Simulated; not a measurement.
La3InN under changes of volume

One of the cells (26.962 Å³/atom); the others are scaled copies at fixed shape and fractional positions:

```
La In N
1.0
     5.12750    0.00000    0.00000
     0.00000    5.12750    0.00000
     0.00000    0.00000    5.12750
La In N
3 1 1
Direct
  0.50000 0.00000 0.50000
  0.00000 0.50000 0.50000
  0.50000 0.50000 0.00000
  0.00000 0.00000 0.00000
  0.50000 0.50000 0.50000
```

- Program: an electronic-structure code
- Functional: PBE
- Potentials or basis: built-in PAW
- Cutoff: 420 eV (not typed: the program's choice for these potentials)
- k mesh: 5 × 5 × 5
- Occupations: fermi-dirac, width 0.05 eV
- Spin: no spin polarisation

```tsv
volume (Å³/atom)	energy over the lowest point (meV/atom)	pressure (GPa)
25.344	29.00	5.3
25.883	14.05	3.6
26.422	4.57	2.0
26.962	0.01	0.6
27.501	0.00	-0.7
28.040	?	?
28.579	12.03	-2.9
```

What does the run at 28.040 Å³/atom give?

Energy over the lowest point 4.12 meV/atom; pressure -1.8 GPa.

Worked out: A Birch-Murnaghan fit of order 3 (a polynomial in V^(-2/3)) to the other rows has its minimum at 27.23 Å³/atom with B0 = V·E''(V) = 65 GPa and B' = 3.6. It gives 4.13 meV/atom at 28.040 Å³/atom, against the run's 4.12, and -dE/dV = -1.8 GPa, against -1.8.

Energies are extrapolated to zero smearing.

Time and hardware: 7 timed runs behind this (PBE single point; inputs of 5 atoms) needed 1.5 to 2 s of wall time each (median 1.6 s), on 2 threads of Arm Neoverse V2. Launch command: `dft run input.yaml --threads 2 --pin off --max-ram 5120MiB --backend cpu --events-out ev --progress --plain --runs-dir out`. The hosts were shared, and the program was a development build.
